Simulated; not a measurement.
**PbS: the effect of functional**

The system is PbS.

```xyz
2
Lattice="4.1699 0.0000 0.0000 -2.0850 3.6112 0.0000 0.0000 0.0000 3.8625" Properties=species:S:1:pos:R:3 pbc="T T T"
Pb    0.0000    0.0000    0.0000
S     2.0850    1.2037    1.9312
```

Measurements of this composition are mostly on another form, of space group No. 225.

The cell isn't the ideal one: volume scaled by 1.06.

Alike in all runs:

```yaml
Program: an electronic-structure code
Task: single point
Potentials_or_basis: all-electron LAPW, scalar-relativistic
Cutoff: 163 eV (chosen from the basis error)
Basis_error_allowed: 0.001 eV/atom
k_mesh: 8 × 8 × 7
Occupations: fermi-dirac, width 0.05 eV
Spin: no spin polarisation
```

Q: One run gave: gap on the mesh 0.56 eV; pressure -3.6 GPa. Which functional did it use?
A. LDA
B. r2SCAN
C. PBEsol

A: B.

| functional | gap on the mesh (eV) | pressure (GPa) |
| --- | --- | --- |
| LDA | 0.31 | -6.5 |
| PBEsol | 0.34 | -5.0 |
| r2SCAN | 0.56 | -3.6 |

Caveats: spin-orbit coupling is left out, which as a rule narrows the gap of such compounds by several tenths of an eV; an odd mesh through Γ misses points on the zone boundary, where band edges often lie.

Wall-clock times with 2 atoms in the input: PBEsol single point, 14 s; LDA single point, 15 s; r2SCAN single point, 22 s. They ran on one thread of Intel Xeon at 2.7 GHz. This isn't a like-for-like benchmark. The hosts were shared with other jobs. The program was a development build.
